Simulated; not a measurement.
Input of a run:

File input.yaml:

```yaml
crystal:
  lattice:
    - [3.9966375506, 0.0, 0.0]
    - [-1.9983187753, 3.4611896486, 0.0]
    - [0.0, 0.0, 6.586771]
  atoms:
    - { symbol: Te, position: [0.3333333333, 0.6666666667, 0.374568] }
    - { symbol: Te, position: [0.6666666667, 0.3333333333, 0.874568] }
    - { symbol: Be, position: [0.3333333333, 0.6666666667, 0.000433] }
    - { symbol: Be, position: [0.6666666667, 0.3333333333, 0.500433] }
hamiltonian:
  xc: pbe
  pseudopotentials: { kind: paw }
kpoints:
  mp_grid: { grid: [8, 8, 4] }
scf:
  occupations: { method: fermi_dirac, width: 0.05 }
output:
  forces: true
  stress: true
  eigenvalues: true
```

Potentials or basis: built-in PAW.

Command:

```console
$ dft run input.yaml --threads 2 --pin off --max-ram 5120MiB --backend cpu --events-out ev --progress --plain --runs-dir out
```

Problem. Predict the band gap on the k mesh.

Solution. 2.25 eV, indirect (least direct gap 2.72 eV).

Problem. Predict the pressure.

Solution. -0.2 GPa.

Problem. Estimate the largest force.

Solution. 0.012 eV/Å.

Stress tensor (GPa, compression positive):
```
-0.21  0.00  0.00
 0.00 -0.21  0.00
 0.00  0.00 -0.11
```

Caveat: spin-orbit coupling is left out, which moves the levels of the heavy elements. A k mesh can miss the band edges.

Time and hardware: the PBE single point behind this (4 atoms in its input) took 2.3 s of wall time on 2 threads of Arm Neoverse V2, with a peak memory of 0.32 GiB. The host was shared with other jobs. The program was a development build.
